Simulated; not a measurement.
Co under changes of volume

One of the cells (10.886 Å³/atom); the others are scaled copies at fixed shape and fractional positions:

```
CELL_PARAMETERS angstrom
2.48736 0.00000 0.00000
-1.24368 2.15412 0.00000
0.00000 0.00000 4.06329
ATOMIC_POSITIONS crystal
Co 0.33333 0.66667 0.74014
Co 0.66667 0.33333 0.25986
```

This isn't the form of Co at room conditions, which is hcp.

* Program: an electronic-structure code
* Functional: r2SCAN
* Potentials or basis: all-electron LAPW, scalar-relativistic
* Cutoff: 328 eV (chosen from the basis error)
* Basis error allowed: 0.001 eV/atom
* k mesh: 12 × 12 × 7
* Occupations: fermi-dirac, width 0.05 eV
* Spin: collinear spin, ferromagnetic start
* Starting moments: [2.0, 2.0] μB

```csv
volume (Å³/atom),energy over the lowest point (meV/atom),pressure (GPa),moment (μB per cell),largest force (eV/Å)
10.233,17.81,11.8,3.53,0.380
10.450,?,?,?,?
10.668,0.00,1.3,3.58,0.233
10.886,1.24,-3.2,3.59,0.169
11.103,8.32,-7.2,3.60,0.110
11.321,20.66,-10.8,3.60,0.058
11.539,37.49,-13.9,3.61,0.012
```

Task: What does the run at 10.450 Å³/atom give?

Result: Energy over the lowest point 5.34 meV/atom; pressure 6.3 GPa; moment 3.56 μB per cell; largest force 0.302 eV/Å.

Worked out: A Birch-Murnaghan fit of order 3 (a polynomial in V^(-2/3)) to the other rows has its minimum at 10.73 Å³/atom with B0 = V·E''(V) = 229 GPa and B' = 4.8 at fixed shape and positions, which overstates the stiffness. It gives 5.24 meV/atom at 10.450 Å³/atom, against the run's 5.34, and -dE/dV = 6.5 GPa, against 6.3. A parabola through the other rows of the moment, of slope 0.101 μB per Å³/atom there, gives 3.56 μB, against the run's 3.56.

Energies are extrapolated to zero smearing.

Run times: 7 timed runs behind this (r2SCAN single point; inputs of 2 atoms) needed 40 to 46 s of wall time each (median 43 s), on 2 threads of Arm Neoverse V2. Launch command: `dft run input.yaml --threads 2 --pin off --max-ram 6144MiB --backend cpu --events-out ev --progress --plain --runs-dir out`. The hosts were shared with other jobs. The program was a development build.
